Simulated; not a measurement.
Input and command of a calculation (plane waves; scalar-relativistic PAW potentials unless the input names others):

```yaml
crystal:
  lattice:
    - [-1.9978996945, 1.9978996945, 1.9978996945]
    - [1.9978996945, -1.9978996945, 1.9978996945]
    - [1.9978996945, 1.9978996945, -1.9978996945]
  atoms:
    - { symbol: Bi, position: [0.0, 0.0, 0.0] }
basis:
  ecutwfc: 420
kpoints:
  mp_grid: { grid: [16, 16, 16] }
hamiltonian:
  xc: pbe
  dispersion: d3bj
scf:
  occupations: { method: fermi_dirac, width: 0.3 }
  n_extra_bands: 0
  max_iter: 100
output:
  forces: true
  eigenvalues: true
  stress: true
```

```bash
dft run input.yaml --threads 1 --pin off --max-ram 2560MiB --backend cpu --events-out ev --progress --plain --runs-dir out
```

What is wrong with this input?

The program refuses it, because of too few bands (scf.n_extra_bands: not typed → 0). Also changed, but not at fault: scf.occupations: {"method": "gaussian", "width": 0.1} → {"method": "fermi_dirac", "width": 0.3}. With the sound run's settings it is accepted.

Abridged log:
```
Error: inconsistent input (scf.n_extra_bands, scf.occupations.method): n_bands = 8 leaves no empty band above the 8 bands per channel that the deck's 15 electrons occupy, and the occupations search for the Fermi level (a smearing at a finite width, or tetrahedra): a level found among occupied bands alone can fill a metal as an insulator; raise scf.n_extra_bands until at least 9 bands are solved (omitted, it auto-derives to 13) (see scf.n_extra_bands in the input reference)
```